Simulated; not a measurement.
# SnP: a relaxation

The task: find the equilibrium cell of SnP.

Computed with an electronic-structure code (DFT LDA, scalar-relativistic, plane waves, PAW, unless a step's input says otherwise).

### 1 The system as given

The structure is tetragonal, space group I4mm (No. 107). Conventional cell: a = 3.831 Å, b = 3.831 Å, c = 5.963 Å, α = 90.00°, β = 90.00°, γ = 90.00°. Sn (site symmetry 4mm) is surrounded by 5 P at 2.55 to 2.74 Å. Around P (site symmetry 4mm) lie 5 Sn at 2.55 to 2.74 Å.

Structure file:

```xyz
2
Lattice="-1.9155 1.9155 2.9815 1.9155 -1.9155 2.9815 1.9155 1.9155 -2.9815" Properties=species:S:1:pos:R:3 pbc="T T T"
Sn    0.0000    0.0000    0.0000
P     0.0000    0.0000    2.5522
```

Source of the structure: the Crystallography Open Database.

### 2 Probe: one point at the start

input.yaml reads:

```yaml
crystal:
  lattice:
    - [-1.9155, 1.9155, 2.9815]
    - [1.9155, -1.9155, 2.9815]
    - [1.9155, 1.9155, -2.9815]
  atoms:
    - { symbol: Sn, position: [0.0, 0.0, 0.0] }
    - { symbol: P, position: [0.428, 0.428, 0.0] }
basis:
  ecutwfc: 420
kpoints:
  mp_grid: { grid: [6, 6, 6] }
hamiltonian:
  xc: lda
scf:
  occupations: { method: gaussian, width: 0.1 }
output:
  forces: true
  stress: true
  eigenvalues: true
```

What it wrote, cut to the lines that bear on the results:

```text
[...]
SCF converged after 6 iterations
Free energy (F): -6605.551957 eV
[...]
E sigma→0 (E₀):  -6605.549846 eV
Entropy (-TS):   -0.004221 eV (-2.111 meV/atom)
Fermi energy:    9.705476 eV
[...]
--- Forces (eV/Å), atoms counted from 1 ---
  atom   1  Sn    -0.00000000    -0.00000000    -0.31389446
  atom   2  P      0.00000000    -0.00000000     0.31391081
[...]
--- Stress (GPa, compression-positive) ---
       -3.307031       0.000000      -0.000000
        0.000000      -3.307031      -0.000000
       -0.000000       0.000000       1.957888
  P = ⅓ Tr σ = -1.5521 GPa (-15.521 kbar)
--- Band table (eV; the first three rows and the last of 30) ---
  k-point 0: bands = ["-11.7013", "-11.6900", "-11.6824", "-11.6650", "-11.6650", "-3.4347", "7.8272", "8.3436", "8.3436", "8.6790", "13.8775", "14.3504", "14.3504", "15.0960"]
[...]
```

Run time: 2.9 s. Hardware: 1 thread of an Arm CPU, shared host; peak memory 0.29 GiB.

Read-out: pressure -1.6 GPa, largest force 0.31 eV/Å, gap on this mesh none (metal). The gap decides the next run's mesh: 16×16×16 points.

### 3 The relaxation

input.yaml: that of step 2 with these lines changed.

```diff
@@ -11,3 +11,3 @@
 kpoints:
-  mp_grid: { grid: [6, 6, 6] }
+  mp_grid: { grid: [16, 16, 16] }
 hamiltonian:
@@ -20 +20,6 @@
   eigenvalues: true
+relax:
+  adjacent_minimum: "off"
+  f_tol: 0.005
+  max_steps: 80
+  cell: { stress_tol: 0.05 }
```

What it wrote:

```text
Warning: RAYON_NUM_THREADS=1 ignored (pool sized by the plan → 1); use --threads N
Engine: dft, aarch64-unknown-linux-gnu
Pseudopotentials: kind: paw
Pseudopotential: Sn, paw, valence charge 14, recommended cutoff 420 eV (normal), Sn.paw
Pseudopotential: P, paw, valence charge 5, recommended cutoff 420 eV (normal), P.paw
Functional definition: SPW92
  exchange = slater_x
  correlation = pw_c
Crystal: 2 atoms, lattice volume = 43.758 Å³
Basis set: ecut = 420 eV, 869 PW (Γ)
Bands: 14, of which v1, the nominal top of the filled ones, is band 10 counted from 1 (9 counted from 0)
Symmetry: 8 space group operations
Space group: I4mm (ITA 107), of the structure as read, at distance tolerance 3.5e-5 Å
k-points: 349 of 4096 (time reversal used)
Non-local potential: Sn, projectors of the file, l = 0: 2, l = 1: 2, l = 2: 2, l = 3: 2
Non-local potential: P, projectors of the file, l = 0: 2, l = 1: 2, l = 2: 2
PAW form: soft (Blöchl's): semilocal exchange-correlation on the pseudo side does not see the compensation charge
PAW frozen core: Sn, regenerated for the run's functional, and the local potential with it (the file was generated under x = pbe(κ = 0.804, μ = 0.2195149727645171), c = pbe(β = 0.06672455060314922))
PAW frozen core: P, regenerated for the run's functional, and the local potential with it (the file was generated under x = pbe(κ = 0.804, μ = 0.2195149727645171), c = pbe(β = 0.06672455060314922))
PAW one-centre angular grid: Sn, 590 points (default); XC on 64 Gauss nodes
PAW one-centre angular grid: P, 110 points (default); XC on 64 Gauss nodes
Initial density: superposition of atomic densities (neutral atoms: chi_scale 0, normalization atom), corrected by the library's trained network
Initial wavefunctions: pseudopotential atomic-orbital guess
Functional: x = slater, c = lda
SCF iter   1: F=—  HF=-6605.600227 eV  |F-HF|=—  |Δ(HF+E_count)|=         —  Δρ=6.84e-3  dr2=1.86e-2  ethr=1.77e-3  ⟨swp⟩=6.0  Hψ=30487  notcnv=0
preconditioner: auto → Kerker (q_TF=auto, 2.374 Å⁻¹)  [metal: Δε(μ)=0.022 eV  Ē_g=18.314 eV  σ=0.100 eV  W_gap=0.12  n_scr=14 (ndim 8)  ℏωp=24.5 eV  f_vac=0.000  D(μ)=0.55/eV (n_scr^D=0)]
SCF iter   2: F=—  HF=-6605.594217 eV  |F-HF|=—  |Δ(HF+E_count)|=   6.01e-3  Δρ=3.97e-3  dr2=6.34e-3  ethr=9.77e-5  ⟨swp⟩=1.8  Hψ=8173  notcnv=0  defer=8
SCF iter   3: F=—  HF=-6605.592097 eV  |F-HF|=—  |Δ(HF+E_count)|=   2.12e-3  Δρ=8.78e-4  dr2=2.46e-4  ethr=3.33e-5  ⟨swp⟩=2.4  Hψ=7859  notcnv=0  defer=8
SCF iter   4: F=—  HF=-6605.592000 eV  |F-HF|=—  |Δ(HF+E_count)|=   9.70e-5  Δρ=2.56e-4  dr2=1.62e-5  ethr=1.30e-6  ⟨swp⟩=2.0  Hψ=8137  notcnv=0  defer=8
SCF iter   5: F=—  HF=-6605.591983 eV  |F-HF|=—  |Δ(HF+E_count)|=   1.73e-5  Δρ=9.97e-5  dr2=3.06e-6  ethr=8.54e-8  ⟨swp⟩=2.0  Hψ=7879  notcnv=0  defer=8
SCF iter   6: F=—  HF=-6605.591981 eV  |F-HF|=—  |Δ(HF+E_count)|=   1.47e-6  Δρ=2.43e-5  dr2=1.63e-7  ethr=1.61e-8  ⟨swp⟩=2.0  Hψ=6828  notcnv=0  defer=8
SCF iter   7: F=-6605.591981 eV  HF=-6605.591981 eV  |F-HF|=1.10e-8  |Δ(HF+E_count)|=   7.02e-8  Δρ=6.12e-6  dr2=1.07e-8  ethr=5.26e-10  ⟨swp⟩=8.0  Hψ=23566  notcnv=0
SCF 1 converged in 7 iterations: F = -6605.591981 eV  dr2 = 1.07e-8
relax step   1: F+E_penalty+E_count = -6605.59198140 eV  Δ(F+E_penalty+E_count) = +0.000e0 eV  max|allowed force component| = 2.901e-1 eV/Å  Δτ_max = 0.0000 Å  P = -1.542 GPa  Ω = 43.758 Å³  (7 SCF iters, dr2 threshold 1.00e-7 eV, accepted)
Crystal: 2 atoms, lattice volume = 41.687 Å³
Basis set: ecut = 420 eV, 813 PW (Γ)
Initial density: handed on by an earlier stage of this run
Initial wavefunctions: those handed on with the density
iter 1 solved again at ethr=1.98e-5 eV; its pass at ethr=3.10e-3 eV (dr2=3.76e-3 eV) is discarded
SCF iter   1: F=—  HF=-6605.604196 eV  |F-HF|=—  |Δ(HF+E_count)|=         —  Δρ=2.68e-3  dr2=3.81e-3  ethr=1.98e-5  ⟨swp⟩=2.0  Hψ=38067  notcnv=0
preconditioner: auto → Kerker (q_TF=auto, 2.393 Å⁻¹)  [metal: Δε(μ)=0.038 eV  Ē_g=18.497 eV  σ=0.100 eV  W_gap=0.20  n_scr=14 (ndim 8)  ℏωp=25.1 eV  f_vac=0.000  D(μ)=0.53/eV (n_scr^D=0)]
SCF iter   2: F=—  HF=-6605.603348 eV  |F-HF|=—  |Δ(HF+E_count)|=   8.48e-4  Δρ=1.56e-3  dr2=1.20e-3  ethr=1.98e-5  ⟨swp⟩=1.2  Hψ=4953  notcnv=0
SCF iter   3: F=—  HF=-6605.603056 eV  |F-HF|=—  |Δ(HF+E_count)|=   2.92e-4  Δρ=2.53e-4  dr2=2.53e-5  ethr=6.34e-6  ⟨swp⟩=2.1  Hψ=6073  notcnv=0
SCF iter   4: F=—  HF=-6605.603059 eV  |F-HF|=—  |Δ(HF+E_count)|=   2.65e-6  Δρ=5.49e-5  dr2=1.73e-6  ethr=1.33e-7  ⟨swp⟩=2.3  Hψ=6972  notcnv=0
SCF iter   5: F=-6605.603059 eV  HF=-6605.603059 eV  |F-HF|=3.56e-8  |Δ(HF+E_count)|=   1.08e-7  Δρ=1.82e-5  dr2=1.63e-7  ethr=1.05e-9  ⟨swp⟩=8.2  Hψ=26820  notcnv=0
SCF 2 converged in 5 iterations: F = -6605.603059 eV  dr2 = 1.63e-7
relax step   2: F+E_penalty+E_count = -6605.60305882 eV  Δ(F+E_penalty+E_count) = -1.108e-2 eV  max|allowed force component| = 1.868e-2 eV/Å  Δτ_max = 0.0366 Å  P = +1.659 GPa  Ω = 41.687 Å³  energy of the carried Pulay correction = +6.348e-4 eV  (5 SCF iters, dr2 threshold 2.00e-7 eV, accepted)
Crystal: 2 atoms, lattice volume = 42.519 Å³
Basis set: ecut = 420 eV, 821 PW (Γ)
iter 1 solved again at ethr=2.57e-6 eV; its pass at ethr=3.10e-3 eV (dr2=4.88e-4 eV) is discarded
SCF iter   1: F=—  HF=-6605.607742 eV  |F-HF|=—  |Δ(HF+E_count)|=         —  Δρ=9.55e-4  dr2=6.02e-4  ethr=2.57e-6  ⟨swp⟩=3.3  Hψ=38233  notcnv=0
preconditioner: auto → Kerker (q_TF=auto, 2.386 Å⁻¹)  [metal: Δε(μ)=0.014 eV  Ē_g=18.435 eV  σ=0.100 eV  W_gap=0.08  n_scr=14 (ndim 8)  ℏωp=24.8 eV  f_vac=0.000  D(μ)=0.55/eV (n_scr^D=0)]
SCF iter   2: F=—  HF=-6605.607605 eV  |F-HF|=—  |Δ(HF+E_count)|=   1.37e-4  Δρ=5.52e-4  dr2=1.85e-4  ethr=2.57e-6  ⟨swp⟩=1.1  Hψ=4918  notcnv=0
SCF iter   3: F=—  HF=-6605.607558 eV  |F-HF|=—  |Δ(HF+E_count)|=   4.65e-5  Δρ=1.12e-4  dr2=6.67e-6  ethr=9.75e-7  ⟨swp⟩=2.1  Hψ=6042  notcnv=0
SCF iter   4: F=—  HF=-6605.607558 eV  |F-HF|=—  |Δ(HF+E_count)|=   4.25e-7  Δρ=2.72e-5  dr2=4.77e-7  ethr=3.51e-8  ⟨swp⟩=2.4  Hψ=7136  notcnv=0
SCF iter   5: F=-6605.607558 eV  HF=-6605.607558 eV  |F-HF|=8.61e-9  |Δ(HF+E_count)|=   6.74e-8  Δρ=8.86e-6  dr2=3.35e-8  ethr=1.05e-9  ⟨swp⟩=7.2  Hψ=23981  notcnv=0
SCF 3 converged in 5 iterations: F = -6605.607558 eV  dr2 = 3.35e-8
relax step   3: F+E_penalty+E_count = -6605.60755776 eV  Δ(F+E_penalty+E_count) = -4.499e-3 eV  max|allowed force component| = 8.745e-3 eV/Å  Δτ_max = 0.0035 Å  P = -0.036 GPa  Ω = 42.519 Å³  energy of the carried Pulay correction = +3.760e-4 eV  (5 SCF iters, dr2 threshold 2.00e-7 eV, accepted)
Crystal: 2 atoms, lattice volume = 42.495 Å³
iter 1 solved again at ethr=1.43e-8 eV; its pass at ethr=3.10e-3 eV (dr2=2.72e-6 eV) is discarded
SCF iter   1: F=—  HF=-6605.607576 eV  |F-HF|=—  |Δ(HF+E_count)|=         —  Δρ=8.98e-5  dr2=3.17e-6  ethr=1.43e-8  ⟨swp⟩=3.6  Hψ=35043  notcnv=0
preconditioner: auto → Kerker (q_TF=auto, 2.386 Å⁻¹)  [metal: Δε(μ)=0.015 eV  Ē_g=18.430 eV  σ=0.100 eV  W_gap=0.08  n_scr=14 (ndim 8)  ℏωp=24.8 eV  f_vac=0.000  D(μ)=0.55/eV (n_scr^D=0)]
SCF iter   2: F=—  HF=-6605.607575 eV  |F-HF|=—  |Δ(HF+E_count)|=   6.20e-7  Δρ=5.40e-5  dr2=1.22e-6  ethr=1.43e-8  ⟨swp⟩=1.0  Hψ=4886  notcnv=0
SCF iter   3: F=—  HF=-6605.607575 eV  |F-HF|=—  |Δ(HF+E_count)|=   3.66e-7  Δρ=5.83e-6  dr2=1.69e-8  ethr=6.43e-9  ⟨swp⟩=2.2  Hψ=5800  notcnv=0
SCF iter   4: F=-6605.607575 eV  HF=-6605.607575 eV  |F-HF|=4.02e-10  |Δ(HF+E_count)|=  2.85e-10  Δρ=1.76e-6  dr2=1.49e-9  ethr=7.14e-11  ⟨swp⟩=6.2  Hψ=21381  notcnv=0
SCF 4 converged in 4 iterations: F = -6605.607575 eV  dr2 = 1.49e-9
relax step   4: F+E_penalty+E_count = -6605.60757476 eV  Δ(F+E_penalty+E_count) = -1.700e-5 eV  max|allowed force component| = 5.063e-3 eV/Å  Δτ_max = 0.0015 Å  P = -0.017 GPa  Ω = 42.495 Å³  energy of the carried Pulay correction = +3.833e-4 eV  (4 SCF iters, dr2 threshold 1.36e-8 eV, accepted)
Crystal: 2 atoms, lattice volume = 42.487 Å³
iter 1 solved again at ethr=7.75e-10 eV; its pass at ethr=3.10e-3 eV (dr2=1.47e-7 eV) is discarded
SCF iter   1: F=—  HF=-6605.607580 eV  |F-HF|=—  |Δ(HF+E_count)|=         —  Δρ=2.46e-5  dr2=2.31e-7  ethr=7.75e-10  ⟨swp⟩=3.4  Hψ=35608  notcnv=0
preconditioner: auto → Kerker (q_TF=auto, 2.386 Å⁻¹)  [metal: Δε(μ)=0.015 eV  Ē_g=18.431 eV  σ=0.100 eV  W_gap=0.08  n_scr=14 (ndim 8)  ℏωp=24.8 eV  f_vac=0.000  D(μ)=0.55/eV (n_scr^D=0)]
SCF iter   2: F=—  HF=-6605.607580 eV  |F-HF|=—  |Δ(HF+E_count)|=   4.86e-8  Δρ=1.48e-5  dr2=8.88e-8  ethr=7.75e-10  ⟨swp⟩=1.1  Hψ=5034  notcnv=0
SCF iter   3: F=-6605.607580 eV  HF=-6605.607580 eV  |F-HF|=4.06e-10  |Δ(HF+E_count)|=   2.79e-8  Δρ=1.68e-6  dr2=1.36e-9  ethr=4.22e-11  ⟨swp⟩=5.1  Hψ=25311  notcnv=0
SCF 5 converged in 3 iterations: F = -6605.607580 eV  dr2 = 1.36e-9
relax step   5: F+E_penalty+E_count = -6605.60757998 eV  Δ(F+E_penalty+E_count) = -5.219e-6 eV  max|allowed force component| = 8.174e-5 eV/Å  Δτ_max = 0.0003 Å  P = +0.001 GPa  Ω = 42.487 Å³  energy of the carried Pulay correction = +3.858e-4 eV  (3 SCF iters, dr2 threshold 8.02e-9 eV, accepted)
Initial wavefunctions: pseudopotential atomic-orbital guess (no wavefunctions were taken with the density)
iter 1 solved again at ethr=5.82e-7 eV; its pass at ethr=3.10e-3 eV (dr2=1.11e-4 eV) is discarded
SCF iter   1: F=—  HF=-6605.607220 eV  |F-HF|=—  |Δ(HF+E_count)|=         —  Δρ=2.86e-5  dr2=4.07e-8  ethr=5.82e-7  ⟨swp⟩=3.3  Hψ=43368  notcnv=0
eigensolver tolerance schedule: the retry pair's looser diagonalisation over-reported the residual by 2717.35 of it (diagonalisation noise at 1.04 of the residual, at the tolerance the schedule requests for it); recorded, not acted on — ethr = c·dr2/N_el stays at c = 1.0e-1
SCF iter   2: F=—  HF=-6605.607220 eV  |F-HF|=—  |Δ(HF+E_count)|=   2.14e-7  Δρ=1.53e-5  dr2=1.22e-8  ethr=2.14e-10  ⟨swp⟩=3.3  Hψ=9372  notcnv=0
SCF iter   3: F=—  HF=-6605.607220 eV  |F-HF|=—  |Δ(HF+E_count)|=   2.01e-8  Δρ=2.01e-6  dr2=1.17e-9  ethr=6.42e-11  ⟨swp⟩=2.1  Hψ=8530  notcnv=0
SCF iter   4: F=—  HF=-6605.607220 eV  |F-HF|=—  |Δ(HF+E_count)|=  5.93e-10  Δρ=7.52e-7  dr2=9.88e-11  ethr=6.16e-12  ⟨swp⟩=2.0  Hψ=8357  notcnv=0
SCF iter   5: F=—  HF=-6605.607220 eV  |F-HF|=—  |Δ(HF+E_count)|=  1.09e-10  Δρ=3.29e-7  dr2=1.58e-11  ethr=1.00e-12  ⟨swp⟩=7.6  Hψ=25026  notcnv=0
SCF iter   6: F=-6605.607220 eV  HF=-6605.607220 eV  |F-HF|=3.64e-12  |Δ(HF+E_count)|=  9.09e-12  Δρ=8.79e-8  dr2=1.45e-12  ethr=1.00e-12  ⟨swp⟩=6.0  Hψ=18761  notcnv=0
SCF 6 converged in 6 iterations: F = -6605.607220 eV  dr2 = 1.45e-12
relax step   6: F+E_penalty+E_count = -6605.60721974 eV  Δ(F+E_penalty+E_count) = +3.602e-4 eV  max|allowed force component| = 2.270e-4 eV/Å  Δτ_max = 0.0000 Å  P = -0.003 GPa  Ω = 42.487 Å³  stress off target by 6.60e-3 GPa  SCF on the basis re-selected at this cell (its energy is not comparable with the rows above)  (6 SCF iters)
basis re-selected at this cell: Δ(F+E_penalty+E_count) = +3.602e-4 eV, ΔP = -0.004 GPa vs the last step (what re-selecting the basis moved, of the pressure what is left beyond the Pulay correction that the steps carried, after the strain that the cell walked since its last selection, with what the two solves' SCF thresholds leave and, on support functions, any second-order correction that the steps lacked; it is no measure of the basis error at this ecutwfc). This SCF's stress stands 6.60e-3 GPa from its target on what of the cell is left free (relax.cell.stress_tol is 5.00e-2 GPa) and its largest allowed force component is 2.27e-4 eV/Å (relax.f_tol is 5.00e-3 eV/Å): within both
SCF converged after 6 iterations
Free energy (F): -6605.607220 eV
Harris-Foulkes:  -6605.607220 eV  (|F-HF|=3.64e-12)
Internal energy: -6605.604456 eV  (E = F + TS)
E sigma→0 (E₀):  -6605.605838 eV
Entropy (-TS):   -0.002764 eV (-1.382 meV/atom)
Fermi energy:    10.206032 eV
--- Per-component energies (eV) ---
  E_band       = -70.784341
  E_kinetic    = 259.137216
  E_local      = -962.740848  (includes V_loc(G=0)·N_el)
  E_nonlocal   = 7.690596
  E_hartree    = 574.954875
  E_xc         = -440.591642
  E_vxc        = -160.071496  (∫ρ·V_xc dr)
  E_paw        = -4535.776382  (= ΣΔE_a)
  E_vpaw       = -364.709526  (= ΣTr[D̂ρ^β])
  E_aug_tail   = 0.000002  (compensation charges beyond the density's cutoff)
  E_ewald      = -1508.820522
  E_core_change = 0.542250  (= ΣΔE_core)
  E_smearing   = -0.002764  (= −TS)
  E_closure    = -0.000000  (closes the sum)
  Σ components = -6605.607220   (vs F -6605.607220, Δ=0.00e0)
--- Forces (eV/Å), atoms counted from 1 ---
  atom   1  Sn    -0.00000000     0.00000000    -0.00022719
  atom   2  P      0.00000000     0.00000000     0.00022675
  max |Σ_I F_I| component: 4.36e-7 eV/Å
--- Stress (GPa, compression-positive) ---
       -0.006599       0.000000      -0.000000
        0.000000      -0.006599      -0.000000
       -0.000000       0.000000       0.003553
  P = ⅓ Tr σ = -0.0032 GPa (-0.032 kbar)
--- Band table (eV; the first three rows and the last of 349) ---
  k-point 0: bands = ["-11.2904", "-11.2827", "-11.2776", "-11.2562", "-11.2562", "-3.2058", "8.4620", "8.6672", "8.6672", "9.2297", "14.3760", "15.1193", "15.1193", "15.4814"]
  k-point 1: bands = ["-11.2896", "-11.2801", "-11.2793", "-11.2571", "-11.2549", "-3.1319", "7.4302", "8.5222", "9.0957", "9.8315", "14.2179", "14.8333", "15.1285", "15.7069"]
  k-point 2: bands = ["-11.2893", "-11.2823", "-11.2725", "-11.2596", "-11.2511", "-2.9105", "6.4565", "8.1457", "8.7363", "11.1243", "13.6572", "14.2946", "14.5485", "16.1035"]
  k-point 348: bands = ["-11.3390", "-11.2976", "-11.2643", "-11.2158", "-11.2158", "-0.6080", "3.0766", "6.5351", "6.8898", "6.8898", "12.9032", "18.3431", "18.3431", "18.4677"]
--- Relaxed structure (5 steps of the walk, 5 accepted, 1 SCFs on fresh bases) ---
  F+E_penalty+E_count = -6605.60721974 eV   max|allowed force component| = 2.270e-4 eV/Å   (the final SCF, on the basis selected at the relaxed cell)
  cell:  # Å, volume = 42.4874 Å³
    - [-1.8978869277501385, 1.8978869277501385, 2.9488992590801497]
    - [1.8978869277501385, -1.8978869277501385, 2.9488992590801497]
    - [1.8978869277501385, 1.8978869277501385, -2.9488992590801497]
  atoms:
    - { symbol: Sn, position: [-0.005761500268095099, -0.005761500268095099, -5.609312548014236e-35] }
    - { symbol: P, position: [0.4337615002680951, 0.4337615002680951, -2.7792141975327893e-33] }
```

Wall time 3.1 min (1 thread of an Arm CPU, shared host); peak memory 0.54 GiB.

Step by step:

```csv
step,energy from step 1 (eV/cell),largest force component (eV/Å),pressure (GPa),volume (Å³)
1,0.0000,0.2901,-1.54,43.76
2,-0.0111,0.0187,1.66,41.69
3,-0.0156,0.0087,-0.04,42.52
4,-0.0156,0.0051,-0.02,42.50
5,-0.0156,0.0001,0.00,42.49
6,-0.0152,0.0002,0.00,42.49
```

Step 1 is the start. Step 6 repeats the geometry before it on a plane-wave basis chosen anew for that cell, so its energy need not be comparable with the rows above.

Lengths and angles in the start's conventional setting:

|  | before | after | change |
| --- | --- | --- | --- |
| a (Å) | 3.831 | 3.796 | -0.9 % |
| b (Å) | 3.831 | 3.796 | -0.9 % |
| c (Å) | 5.963 | 5.898 | -1.1 % |
| volume (Å³/atom) | 21.88 | 21.24 | -2.9 % |
| shortest distance (Å) | 2.552 | 2.592 | +1.6 % |
| space group (0.01 Å) | I4mm | I4mm | same |

The run keeps the 8 symmetry operations of the start, so it could not have lowered the symmetry.

### 4 Summary of results

```
                                                               quantity                                                                      value
                                            relaxed cell (conventional)  a = 3.796 Å, b = 3.796 Å, c = 5.898 Å, α = 90.00°, β = 90.00°, γ = 90.00°
                                                   space group (0.01 Å)                                                             I4mm (No. 107)
                                                                 volume                                                              21.24 Å³/atom
formation energy (elements from runs with the same settings, not shown)                                                              -0.06 eV/atom
                                                        gap on the mesh                                                               none (metal)
```

In words: The relaxed volume is 2.9 % smaller than at the start. LDA usually gives cells that are too small.
